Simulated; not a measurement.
# InTe: levels along high-symmetry lines

```
In Te
1.0
     3.88236    0.00000    0.00000
     0.00000    3.88236    0.00000
     0.00000    0.00000    3.88236
In Te
1 1
Direct
  0.00000 0.00000 0.00000
  0.50000 0.50000 0.50000
```

Atom numbers follow the list: In1, Te2.

The cell is the one relaxed in the Materials Project (mp-2819), not relaxed further here; entries there can be hypothetical.

Spin–orbit coupling is left out, though it moves levels of the heavy atoms by tenths of an eV or more.

Level of theory: DFT, PBEsol, all-electron LAPW, scalar-relativistic.

Settings: a Γ-centred 11×11×11 k mesh, Fermi–Dirac smearing of 0.05 eV, basis error target 0.5 meV/atom, no spin polarisation.

Points in fractions of the reciprocal vectors of this cell: Γ (0, 0, 0), X (0, 0.5, 0), M (0.5, 0.5, 0), R (0.5, 0.5, 0.5). The path joins them by straight lines in the order Γ–X–M–Γ–R–X–R–M; legs that retrace an earlier one aren't tabulated. Energies are in eV from the Fermi level.

Question: Metal or insulator at this level of theory?

Answer: No gap opens: metallic or semimetallic.

Question: Tabulate bands 19 to 25, counted from the lowest band of the run, along the path.

Answer: 
```json
{"k (1/Å)": "0.00", "point": "Γ", "band 19": "-12.01", "band 20": "-3.23", "band 21": "-1.23", "band 22": "-1.23", "band 23": "-1.23", "band 24": "4.21", "band 25": "4.21"}
{"k (1/Å)": "0.12", "point": "", "band 19": "-11.98", "band 20": "-3.48", "band 21": "-1.19", "band 22": "-1.19", "band 23": "-1.12", "band 24": "4.25", "band 25": "4.46"}
{"k (1/Å)": "0.23", "point": "", "band 19": "-11.87", "band 20": "-4.08", "band 21": "-1.06", "band 22": "-1.06", "band 23": "-0.87", "band 24": "4.37", "band 25": "4.96"}
{"k (1/Å)": "0.35", "point": "", "band 19": "-11.70", "band 20": "-4.80", "band 21": "-0.85", "band 22": "-0.85", "band 23": "-0.56", "band 24": "4.57", "band 25": "4.73"}
{"k (1/Å)": "0.46", "point": "", "band 19": "-11.50", "band 20": "-5.51", "band 21": "-0.59", "band 22": "-0.59", "band 23": "-0.18", "band 24": "3.91", "band 25": "4.83"}
{"k (1/Å)": "0.58", "point": "", "band 19": "-11.28", "band 20": "-6.11", "band 21": "-0.31", "band 22": "-0.31", "band 23": "0.29", "band 24": "3.04", "band 25": "4.49"}
{"k (1/Å)": "0.69", "point": "", "band 19": "-11.11", "band 20": "-6.53", "band 21": "-0.08", "band 22": "-0.08", "band 23": "0.84", "band 24": "2.23", "band 25": "4.04"}
{"k (1/Å)": "0.81", "point": "X", "band 19": "-11.04", "band 20": "-6.68", "band 21": "0.01", "band 22": "0.01", "band 23": "1.47", "band 24": "1.50", "band 25": "3.87"}
{"k (1/Å)": "0.92", "point": "", "band 19": "-11.01", "band 20": "-6.63", "band 21": "-0.52", "band 22": "0.03", "band 23": "1.15", "band 24": "1.93", "band 25": "3.92"}
{"k (1/Å)": "1.04", "point": "", "band 19": "-10.90", "band 20": "-6.47", "band 21": "-1.42", "band 22": "0.09", "band 23": "0.35", "band 24": "2.62", "band 25": "4.08"}
{"k (1/Å)": "1.16", "point": "", "band 19": "-10.75", "band 20": "-6.21", "band 21": "-2.32", "band 22": "-0.61", "band 23": "0.17", "band 24": "3.23", "band 25": "4.33"}
{"k (1/Å)": "1.27", "point": "", "band 19": "-10.56", "band 20": "-5.85", "band 21": "-3.11", "band 22": "-1.57", "band 23": "0.27", "band 24": "3.78", "band 25": "4.61"}
{"k (1/Å)": "1.39", "point": "", "band 19": "-10.37", "band 20": "-5.38", "band 21": "-3.74", "band 22": "-2.50", "band 23": "0.36", "band 24": "4.30", "band 25": "4.82"}
{"k (1/Å)": "1.50", "point": "", "band 19": "-10.23", "band 20": "-4.82", "band 21": "-4.15", "band 22": "-3.34", "band 23": "0.43", "band 24": "4.79", "band 25": "4.99"}
{"k (1/Å)": "1.62", "point": "M", "band 19": "-10.18", "band 20": "-4.29", "band 21": "-4.29", "band 22": "-3.97", "band 23": "0.46", "band 24": "5.05", "band 25": "5.05"}
{"k (1/Å)": "1.78", "point": "", "band 19": "-10.29", "band 20": "-4.95", "band 21": "-4.19", "band 22": "-2.94", "band 23": "0.40", "band 24": "4.46", "band 25": "5.12"}
{"k (1/Å)": "1.95", "point": "", "band 19": "-10.58", "band 20": "-5.32", "band 21": "-3.89", "band 22": "-1.47", "band 23": "0.22", "band 24": "3.52", "band 25": "5.00"}
{"k (1/Å)": "2.11", "point": "", "band 19": "-10.99", "band 20": "-5.30", "band 21": "-3.42", "band 22": "-0.12", "band 23": "0.11", "band 24": "2.68", "band 25": "5.05"}
{"k (1/Å)": "2.27", "point": "", "band 19": "-11.39", "band 20": "-4.95", "band 21": "-2.80", "band 22": "-0.52", "band 23": "0.88", "band 24": "2.83", "band 25": "5.47"}
{"k (1/Å)": "2.44", "point": "", "band 19": "-11.73", "band 20": "-4.36", "band 21": "-2.11", "band 22": "-0.89", "band 23": "0.17", "band 24": "4.33", "band 25": "5.41"}
{"k (1/Å)": "2.60", "point": "", "band 19": "-11.94", "band 20": "-3.65", "band 21": "-1.50", "band 22": "-1.14", "band 23": "-0.73", "band 24": "4.40", "band 25": "4.60"}
{"k (1/Å)": "2.76", "point": "Γ", "band 19": "-12.01", "band 20": "-3.23", "band 21": "-1.23", "band 22": "-1.23", "band 23": "-1.23", "band 24": "4.21", "band 25": "4.21"}
{"k (1/Å)": "2.96", "point": "", "band 19": "-11.90", "band 20": "-3.78", "band 21": "-1.45", "band 22": "-1.45", "band 23": "-0.38", "band 24": "4.63", "band 25": "4.63"}
{"k (1/Å)": "3.16", "point": "", "band 19": "-11.59", "band 20": "-4.50", "band 21": "-1.93", "band 22": "-1.93", "band 23": "1.03", "band 24": "4.28", "band 25": "5.20"}
{"k (1/Å)": "3.36", "point": "", "band 19": "-11.10", "band 20": "-4.92", "band 21": "-2.38", "band 22": "-2.38", "band 23": "0.98", "band 24": "4.02", "band 25": "4.02"}
{"k (1/Å)": "3.56", "point": "", "band 19": "-10.55", "band 20": "-4.92", "band 21": "-2.66", "band 22": "-2.66", "band 23": "-0.35", "band 24": "2.54", "band 25": "2.54"}
{"k (1/Å)": "3.76", "point": "", "band 19": "-10.10", "band 20": "-4.38", "band 21": "-2.74", "band 22": "-2.74", "band 23": "-1.49", "band 24": "1.25", "band 25": "1.25"}
{"k (1/Å)": "3.96", "point": "", "band 19": "-9.84", "band 20": "-3.34", "band 21": "-2.65", "band 22": "-2.65", "band 23": "-2.20", "band 24": "0.31", "band 25": "0.31"}
{"k (1/Å)": "4.16", "point": "R", "band 19": "-9.77", "band 20": "-2.57", "band 21": "-2.57", "band 22": "-2.57", "band 23": "-2.35", "band 24": "-0.05", "band 25": "-0.05"}
{"k (1/Å)": "4.33", "point": "", "band 19": "-9.82", "band 20": "-3.11", "band 21": "-2.74", "band 22": "-2.49", "band 23": "-2.35", "band 24": "0.06", "band 25": "0.44"}
{"k (1/Å)": "4.49", "point": "", "band 19": "-9.97", "band 20": "-4.11", "band 21": "-2.93", "band 22": "-2.24", "band 23": "-2.06", "band 24": "0.39", "band 25": "1.58"}
{"k (1/Å)": "4.65", "point": "", "band 19": "-10.21", "band 20": "-5.02", "band 21": "-2.84", "band 22": "-1.84", "band 23": "-1.58", "band 24": "0.93", "band 25": "2.92"}
{"k (1/Å)": "4.82", "point": "", "band 19": "-10.50", "band 20": "-5.75", "band 21": "-2.40", "band 22": "-1.32", "band 23": "-0.89", "band 24": "1.66", "band 25": "3.88"}
{"k (1/Å)": "4.98", "point": "", "band 19": "-10.78", "band 20": "-6.26", "band 21": "-1.66", "band 22": "-0.73", "band 23": "-0.03", "band 24": "2.53", "band 25": "3.50"}
{"k (1/Å)": "5.15", "point": "", "band 19": "-10.97", "band 20": "-6.58", "band 21": "-0.70", "band 22": "-0.21", "band 23": "0.92", "band 24": "2.31", "band 25": "3.41"}
{"k (1/Å)": "5.31", "point": "X", "band 19": "-11.04", "band 20": "-6.68", "band 21": "0.01", "band 22": "0.01", "band 23": "1.47", "band 24": "1.50", "band 25": "3.87"}
{"k (1/Å)": "6.45", "point": "R", "band 19": "-9.77", "band 20": "-2.57", "band 21": "-2.57", "band 22": "-2.57", "band 23": "-2.35", "band 24": "-0.05", "band 25": "-0.05"}
{"k (1/Å)": "6.57", "point": "", "band 19": "-9.79", "band 20": "-2.74", "band 21": "-2.74", "band 22": "-2.52", "band 23": "-2.46", "band 24": "0.20", "band 25": "0.20"}
{"k (1/Å)": "6.68", "point": "", "band 19": "-9.86", "band 20": "-3.10", "band 21": "-3.10", "band 22": "-2.88", "band 23": "-2.14", "band 24": "0.84", "band 25": "0.84"}
{"k (1/Å)": "6.80", "point": "", "band 19": "-9.94", "band 20": "-3.49", "band 21": "-3.49", "band 22": "-3.25", "band 23": "-1.63", "band 24": "1.68", "band 25": "1.68"}
{"k (1/Å)": "6.92", "point": "", "band 19": "-10.03", "band 20": "-3.83", "band 21": "-3.83", "band 22": "-3.56", "band 23": "-1.01", "band 24": "2.64", "band 25": "2.64"}
{"k (1/Å)": "7.03", "point": "", "band 19": "-10.11", "band 20": "-4.08", "band 21": "-4.08", "band 22": "-3.79", "band 23": "-0.34", "band 24": "3.65", "band 25": "3.65"}
{"k (1/Å)": "7.15", "point": "", "band 19": "-10.16", "band 20": "-4.24", "band 21": "-4.24", "band 22": "-3.92", "band 23": "0.22", "band 24": "4.58", "band 25": "4.58"}
{"k (1/Å)": "7.26", "point": "M", "band 19": "-10.18", "band 20": "-4.29", "band 21": "-4.29", "band 22": "-3.97", "band 23": "0.46", "band 24": "5.05", "band 25": "5.05"}
```

Timing: the run behind this (2 atoms in its input) took 26 s on one thread of Arm Neoverse V2. The command was `dft run input.yaml --threads 1 --pin off --max-ram 2048MiB --backend cpu --events-out ev --progress --plain --runs-dir out`. The host was shared, and the program was a development build.
